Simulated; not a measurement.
# NbC: equation of state

Aim: scale the cell of NbC up and down at fixed shape and fractional positions, and get the equilibrium volume and bulk modulus with LAPW, PAW and all-electron datasets made for the crystal.

Program: an electronic-structure code. Level of theory: DFT PBEsol, scalar-relativistic. These are calculated values, not measurements.

## (1) The system as given

The structure is cubic, space group Fm-3m (No. 225). Conventional cell: a = 4.400 Å, b = 4.400 Å, c = 4.400 Å, α = 90.00°, β = 90.00°, γ = 90.00°. Nb (site symmetry m-3m) is surrounded by 6 C at 2.20 Å. C (site symmetry m-3m) has 6 Nb at 2.20 Å as nearest neighbours.

Coordinates:

```
Nb C
1.0
     0.00000    2.20000    2.20000
     2.20000    0.00000    2.20000
     2.20000    2.20000    0.00000
Nb C
1 1
Direct
  0.00000 0.00000 0.00000
  0.50000 0.50000 0.50000
```

The geometry is a database entry used as it stands. It may stem from high pressure or temperature, or be incomplete, so it serves as a test cell.

Atoms are numbered in the order of the input: Nb1, C2.

## (2) Volume × 0.9405, LAPW

File input.yaml:

```yaml
crystal:
  lattice:
    - [0.0, 2.1554714795, 2.1554714795]
    - [2.1554714795, 0.0, 2.1554714795]
    - [2.1554714795, 2.1554714795, 0.0]
  atoms:
    - { symbol: Nb, position: [0.0, 0.0, 0.0] }
    - { symbol: C, position: [0.5, 0.5, 0.5] }
kpoints:
  mp_grid: { grid: [14, 14, 14] }
scf:
  occupations: { method: fermi_dirac, width: 0.08 }
hamiltonian:
  xc: pbesol
  pseudopotentials: { kind: all_electron, lapw: { basis_error: 0.00025 } }
output:
  forces: true
  stress: true
  eigenvalues: true
```

The run is started by

```
dft run input.yaml --threads 1 --pin off --max-ram 3072MiB --backend cpu --events-out ev --progress --plain --runs-dir out
```

Output (excerpt; [...] marks lines left out):

```text
LAPW: plane waves up to 9.702 Å⁻¹, error target 2.5e-4 eV per atom; small_component_spin mean_spin; C in spheres of 0.954 Å, 6 of its electrons in bands, Dirac shells []; Nb in spheres of 1.202 Å, 31 of its electrons in bands, Dirac shells []
[...]
Pseudopotentials: kind: all_electron
Pseudopotential: Nb, LAPW, valence charge 31, Koelling and Harmon's equation, gaussian nucleus
Pseudopotential: C, LAPW, valence charge 6, Koelling and Harmon's equation, gaussian nucleus
Functional definition: PBEsol
[...]
Crystal: 2 atoms, lattice volume = 20.029 Å³
Basis set: ecut = 358.61009264354504 eV, 331 PW (Γ), exchange–correlation at level 2
Bands: 23, of which v1, the nominal top of the filled ones, is band 19 counted from 1 (18 counted from 0)
Symmetry: 48 space group operations
Space group: Fm-3m (ITA 225), of the structure as read, at distance tolerance 2.7e-5 Å
k-points: 104 of 2744
[...]
SCF iter   1: F=—  HF=-104926.098639 eV  |F-HF|=—  |Δ(HF+E_count)|=         —  Δρ=1.89e-1  dr2=8.74e0  ethr=2.36e-2  ⟨swp⟩=2.0  Hψ=15326  notcnv=0
[...]
the basis was enlarged: its passes take 231.8 KiB over the memory plan, 1 of 1 planned eigensolver slots
[...]
SCF iter  10: F=-104922.563756 eV  HF=-104922.563756 eV  |F-HF|=7.57e-10  |Δ(HF+E_count)|=   4.40e-8  Δρ=3.12e-6  dr2=1.67e-9  ethr=3.51e-10  ⟨swp⟩=2.0  Hψ=7793  notcnv=0
[...]
SCF converged after 10 iterations
Free energy (F): -104922.563756 eV
[...]
E sigma→0 (E₀):  -104922.557268 eV
Entropy (-TS):   -0.012977 eV (-6.488 meV/atom)
Fermi energy:    23.115091 eV
[...]
--- Forces (eV/Å), atoms counted from 1 ---
  atom   1  Nb    -0.00000000    -0.00000000    -0.00000000
  atom   2  C      0.00000000    -0.00000000     0.00000000
[...]
--- Stress (GPa, compression-positive) ---
       37.123363      -0.000000      -0.000000
       -0.000000      37.123363      -0.000000
       -0.000000      -0.000000      37.123363
  P = ⅓ Tr σ = 37.1234 GPa (371.234 kbar)
--- Band table (eV; the first three rows and the last of 104) ---
[...]
```

It took 22 s on 1 thread of Arm Neoverse V2, shared host; peak memory 0.49 GiB.

Result: pressure 37.12 GPa; no gap.

## (3) Volume × 0.9405, PAW

Edit input.yaml of step 2 so:

```diff
@@ -14,3 +14,3 @@
   xc: pbesol
-  pseudopotentials: { kind: all_electron, lapw: { basis_error: 0.00025 } }
+  pseudopotentials: { kind: paw }
 output:
@@ -19 +19,2 @@
   eigenvalues: true
+  efg: { contact_densities: true }
```

The run is started by

```
dft run input.yaml --threads 1 --pin off --max-ram 3072MiB --backend cpu --events-out ev --progress --plain --runs-dir out
```

Output (excerpt; [...] marks lines left out):

```text
Nb: output.efg is read without spin–orbit coupling, which moves field gradients at and beside such atoms by some per cent and up to a factor of two; PAW files take it under magnetization.noncollinear and magnetization.spin_orbit
[...]
Pseudopotentials: kind: paw
Pseudopotential: Nb, paw, valence charge 13, recommended cutoff 420 eV (normal)
Pseudopotential: C, paw, valence charge 4, recommended cutoff 420 eV (normal)
Functional definition: PBEsol
[...]
Crystal: 2 atoms, lattice volume = 20.029 Å³
Basis set: ecut = 420 eV, 387 PW (Γ), exchange–correlation on 48×48×48 points (8 copies of the dense FFT grid, shifted against one another)
Bands: 13, of which v1, the nominal top of the filled ones, is band 9 counted from 1 (8 counted from 0)
Symmetry: 48 space group operations
Space group: Fm-3m (ITA 225), of the structure as read, at distance tolerance 2.7e-5 Å
k-points: 104 of 2744
[...]
  atom   1  Nb    -0.00000000     0.00000000    -0.00000000
  atom   2  C      0.00000000     0.00000000     0.00000000
[...]
--- Stress (GPa, compression-positive) ---
       37.191094       0.000000      -0.000000
       -0.000000      37.191094       0.000000
        0.000000       0.000000      37.191094
  P = ⅓ Tr σ = 37.1911 GPa (371.911 kbar)
--- PAW observables at the nuclei: V_zz in 10²¹ V/m², potentials from the cell's mean, atoms counted from 1 ---
  atom   1  Nb V_zz =    -0.000000   η = 0.0000   by run symmetry: forbidden
            electrostatic potential = -6147.516659 V   contact ρ = 540035.958944 e/Å³
  atom   2  C  V_zz =    +0.000000   η = 0.0000   by run symmetry: forbidden
            electrostatic potential = -429.121545 V   contact ρ = 862.305183 e/Å³
--- Band table (eV; the first three rows and the last of 104) ---
  k-point 0: bands = ["-34.3844", "-10.0331", "-10.0331", "-10.0331", "7.0848", "19.5059", "19.5059", "19.5059", "20.7406", "20.7406", "20.7406", "21.4903", "21.4903", "29.9821", "30.8890", "45.2837", "45.2837"]
[...]
```

It took 3.2 s on 1 thread of Arm Neoverse V2, shared host; peak memory 0.35 GiB.

This run gives: pressure 37.19 GPa; no gap.

## (4) Volume × 0.9405, crystal datasets

Edit input.yaml of step 3 so:

```diff
@@ -14,3 +14,3 @@
   xc: pbesol
-  pseudopotentials: { kind: paw }
+  pseudopotentials: { kind: all_electron, datasets: crystal }
 output:
```

The run is started by

```
dft run input.yaml --threads 1 --pin off --max-ram 3072MiB --backend cpu --events-out ev --progress --plain --runs-dir out
```

Output (excerpt; [...] marks lines left out):

```text
[...]
band count auto-derived: 15 (N_el = 17.0; filled up to band 9; 13 by the electrons, moments and atoms)
Nb: output.efg is read without spin–orbit coupling, which moves field gradients at and beside such atoms by some per cent and up to a factor of two; PAW files take it under magnetization.noncollinear and magnetization.spin_orbit
[...]
Pseudopotentials: kind: all_electron
Pseudopotential: Nb, paw, valence charge 13, recommended cutoff 360 eV (normal), Koelling and Harmon's equation, gaussian nucleus
Pseudopotential: C, paw, valence charge 4, recommended cutoff 360 eV (normal), Koelling and Harmon's equation, gaussian nucleus
Functional definition: PBEsol
[...]
Crystal: 2 atoms, lattice volume = 20.029 Å³
Basis set: ecut = 360 eV, 331 PW (Γ), exchange–correlation on 40×40×40 points (8 copies of the dense FFT grid, shifted against one another)
[...]
--- Forces (eV/Å), atoms counted from 1 ---
  atom   1  Nb    -0.00000000     0.00000000    -0.00000000
  atom   2  C      0.00000000    -0.00000000    -0.00000000
[...]
--- Stress (GPa, compression-positive) ---
       37.125264       0.000000       0.000000
        0.000000      37.125264      -0.000000
       -0.000000      -0.000000      37.125264
  P = ⅓ Tr σ = 37.1253 GPa (371.253 kbar)
--- PAW observables at the nuclei: V_zz in 10²¹ V/m², potentials from the cell's mean, atoms counted from 1 ---
  atom   1  Nb V_zz =    -0.000000   η = 0.0000   by run symmetry: forbidden
            electrostatic potential = -6145.621015 V   contact ρ = 540090.752622 e/Å³
  atom   2  C  V_zz =    -0.000000   η = 0.0000   by run symmetry: forbidden
            electrostatic potential = -428.305328 V   contact ρ = 862.452721 e/Å³
--- Band table (eV; the first three rows and the last of 104) ---
  k-point 0: bands = ["-32.3588", "-8.0023", "-8.0023", "-8.0023", "9.1121", "21.5328", "21.5328", "21.5328", "22.7665", "22.7665", "22.7665", "23.5147", "23.5147", "32.0283"]
[...]
```

It took 7.2 s on 1 thread of Arm Neoverse V2, shared host; peak memory 0.46 GiB.

Result: pressure 37.13 GPa; no gap.

## (5) Volume × 0.97, LAPW

File input.yaml:

```yaml
crystal:
  lattice:
    - [0.0, 2.1777762584, 2.1777762584]
    - [2.1777762584, 0.0, 2.1777762584]
    - [2.1777762584, 2.1777762584, 0.0]
  atoms:
    - { symbol: Nb, position: [0.0, 0.0, 0.0] }
    - { symbol: C, position: [0.5, 0.5, 0.5] }
kpoints:
  mp_grid: { grid: [14, 14, 14] }
scf:
  occupations: { method: fermi_dirac, width: 0.08 }
hamiltonian:
  xc: pbesol
  pseudopotentials: { kind: all_electron, lapw: { basis_error: 0.00025 } }
output:
  forces: true
  stress: true
  eigenvalues: true
```

The run is started by

```
dft run input.yaml --threads 1 --pin off --max-ram 3072MiB --backend cpu --events-out ev --progress --plain --runs-dir out
```

Output (excerpt; [...] marks lines left out):

```text
LAPW: plane waves up to 9.608 Å⁻¹, error target 2.5e-4 eV per atom; small_component_spin mean_spin; C in spheres of 0.964 Å, 6 of its electrons in bands, Dirac shells []; Nb in spheres of 1.214 Å, 31 of its electrons in bands, Dirac shells []
[...]
Pseudopotentials: kind: all_electron
Pseudopotential: Nb, LAPW, valence charge 31, Koelling and Harmon's equation, gaussian nucleus
Pseudopotential: C, LAPW, valence charge 6, Koelling and Harmon's equation, gaussian nucleus
Functional definition: PBEsol
[...]
Crystal: 2 atoms, lattice volume = 20.657 Å³
Basis set: ecut = 351.67872726493954 eV, 331 PW (Γ), exchange–correlation at level 2
Bands: 23, of which v1, the nominal top of the filled ones, is band 19 counted from 1 (18 counted from 0)
Symmetry: 48 space group operations
Space group: Fm-3m (ITA 225), of the structure as read, at distance tolerance 2.7e-5 Å
k-points: 104 of 2744
[...]
SCF iter   1: F=—  HF=-104926.233119 eV  |F-HF|=—  |Δ(HF+E_count)|=         —  Δρ=1.85e-1  dr2=8.78e0  ethr=2.37e-2  ⟨swp⟩=2.0  Hψ=15287  notcnv=0
[...]
the basis was enlarged: its passes take 231.8 KiB over the memory plan, 1 of 1 planned eigensolver slots
[...]
SCF iter  10: F=-104922.681974 eV  HF=-104922.681974 eV  |F-HF|=3.41e-9  |Δ(HF+E_count)|=   4.86e-8  Δρ=5.06e-6  dr2=5.34e-9  ethr=4.14e-10  ⟨swp⟩=2.0  Hψ=7794  notcnv=0
[...]
SCF converged after 10 iterations
Free energy (F): -104922.681974 eV
[...]
E sigma→0 (E₀):  -104922.675277 eV
Entropy (-TS):   -0.013395 eV (-6.698 meV/atom)
Fermi energy:    22.356552 eV
[...]
--- Forces (eV/Å), atoms counted from 1 ---
  atom   1  Nb    -0.00000000     0.00000000     0.00000000
  atom   2  C      0.00000000    -0.00000000     0.00000000
[...]
--- Stress (GPa, compression-positive) ---
       23.514769      -0.000000      -0.000000
       -0.000000      23.514769      -0.000000
       -0.000000      -0.000000      23.514769
  P = ⅓ Tr σ = 23.5148 GPa (235.148 kbar)
--- Band table (eV; the first three rows and the last of 104) ---
[...]
```

Run time: 23 s. Hardware: 1 thread of Arm Neoverse V2, shared host; peak memory 0.48 GiB.

Result: pressure 23.51 GPa; no gap.

## (6) Volume × 0.97, PAW

Edit input.yaml of step 5 so:

```diff
@@ -14,3 +14,3 @@
   xc: pbesol
-  pseudopotentials: { kind: all_electron, lapw: { basis_error: 0.00025 } }
+  pseudopotentials: { kind: paw }
 output:
@@ -19 +19,2 @@
   eigenvalues: true
+  efg: { contact_densities: true }
```

The run is started by

```
dft run input.yaml --threads 1 --pin off --max-ram 3072MiB --backend cpu --events-out ev --progress --plain --runs-dir out
```

Output (excerpt; [...] marks lines left out):

```text
Nb: output.efg is read without spin–orbit coupling, which moves field gradients at and beside such atoms by some per cent and up to a factor of two; PAW files take it under magnetization.noncollinear and magnetization.spin_orbit
[...]
Pseudopotentials: kind: paw
Pseudopotential: Nb, paw, valence charge 13, recommended cutoff 420 eV (normal)
Pseudopotential: C, paw, valence charge 4, recommended cutoff 420 eV (normal)
Functional definition: PBEsol
[...]
Crystal: 2 atoms, lattice volume = 20.657 Å³
Basis set: ecut = 420 eV, 411 PW (Γ), exchange–correlation on 48×48×48 points (8 copies of the dense FFT grid, shifted against one another)
Bands: 13, of which v1, the nominal top of the filled ones, is band 9 counted from 1 (8 counted from 0)
Symmetry: 48 space group operations
Space group: Fm-3m (ITA 225), of the structure as read, at distance tolerance 2.7e-5 Å
k-points: 104 of 2744
[...]
  atom   1  Nb    -0.00000000     0.00000000     0.00000000
  atom   2  C      0.00000000    -0.00000000    -0.00000000
[...]
--- Stress (GPa, compression-positive) ---
       23.577438       0.000000       0.000000
        0.000000      23.577438       0.000000
       -0.000000       0.000000      23.577438
  P = ⅓ Tr σ = 23.5774 GPa (235.774 kbar)
--- PAW observables at the nuclei: V_zz in 10²¹ V/m², potentials from the cell's mean, atoms counted from 1 ---
  atom   1  Nb V_zz =    +0.000000   η = 0.0000   by run symmetry: forbidden
            electrostatic potential = -6146.566563 V   contact ρ = 540034.870043 e/Å³
  atom   2  C  V_zz =    +0.000000   η = 0.0000   by run symmetry: forbidden
            electrostatic potential = -428.248700 V   contact ρ = 862.228688 e/Å³
--- Band table (eV; the first three rows and the last of 104) ---
  k-point 0: bands = ["-35.1269", "-10.8103", "-10.8103", "-10.8103", "6.5379", "18.8732", "18.8732", "18.8732", "20.0721", "20.0721", "20.0721", "20.7671", "20.7671", "28.8986", "30.2024", "43.9931", "43.9931"]
[...]
```

Run time: 3.1 s. Hardware: 1 thread of Arm Neoverse V2, shared host; peak memory 0.35 GiB.

This run gives: pressure 23.58 GPa; no gap.

[end of part 1 of 2]
